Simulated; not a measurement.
# ²⁷Al NMR of the central transition in Al₃NO₃

Cell: a Materials Project structure (computed, not necessarily an observed phase), taken as it stands.

Space group R-3m:H (No. 166); a = 5.6616, c = 14.0922 Å, γ = 120.00°.

```
site  Wyckoff  site symmetry       x       y       z
 Al1       6c             3m  0.0000  0.0000  0.8667
 Al3       3b            -3m  0.0000  0.0000  0.5000
 Al4       9e           .2/m  0.1667  0.8333  0.3333
   N       6c             3m  0.0000  0.0000  0.2631
   O      18h             .m  0.8418  0.1582  0.4177
```

One atom of each set is listed; the run and its k-mesh use a cell of 14 atoms with edges of 5.72, 5.72, 5.72 Å.

All values are calculated (DFT, r2SCAN, plane waves and PAW, scalar-relativistic, 500 eV cutoff, Γ-centred 5×5×5 k-points, Fermi–Dirac smearing 0.02 eV), not measured.

²⁷Al has I = 5/2 and Q = 146.6 mb (Pyykkö 2018); at 28.2 T its Larmor frequency is ν₀ = 313.1 MHz. Only the quadrupole interaction is simulated: positions count from each site's isotropic chemical shift, and J coupling is left out, as are shift anisotropy and dipolar coupling, which fast spinning averages.

Problem. Give C_Q, η, the quadrupolar product P_Q = |C_Q|(1 + η²/3)^½, the second-order isotropic shift and the breadth of the pattern (fast magic-angle spinning) for each Al site.

Solution. 

| site | first shell | C_Q (MHz) | η | P_Q (MHz) | δ_QIS (ppm) | breadth (kHz) |
| --- | --- | --- | --- | --- | --- | --- |
| Al1 | 1 N at 1.83 Å, 3 O at 1.85 Å | -11.1 | 0.00 | 11.1 | -7.48 | 5.02 |
| Al3 | 6 O at 1.94 Å | 0.413 | 0.00 | 0.413 | -0.0104 | 0.00701 |
| Al4 | 2 N at 1.91 Å, 4 O at 1.99 Å | -19.6 | 0.04 | 19.6 | -23.6 | 16.0 |

δ_QIS = −(ν_Q²/30ν₀²)[I(I+1) − 3/4](1 + η²/3) × 10⁶ ppm with ν_Q = 3|C_Q|/[2I(2I−1)]; it falls as 1/B₀² in ppm, and the breadth as 1/B₀ in kHz.

An axis of threefold or higher order runs through Al1 and Al3, so V_zz lies along it and η is zero.

At this cell the r2SCAN pressure is -6 GPa, so with r2SCAN the cell would shrink if it were relaxed. The entry's cell may itself be off. With these PAW files V_zz is typically within 2 to 3 % of all-electron values, but misses above 10 % occur on Al.

The run behind this (14 atoms in its input) needed 27 s (wall time) on one thread of Arm Neoverse V1, with a peak memory of 0.81 GiB. Command: `dft run input.yaml --threads 1 --pin off --max-ram 2560MiB --backend cpu --events-out ev --progress --plain --runs-dir out`. The host was shared, and the program was a development build.
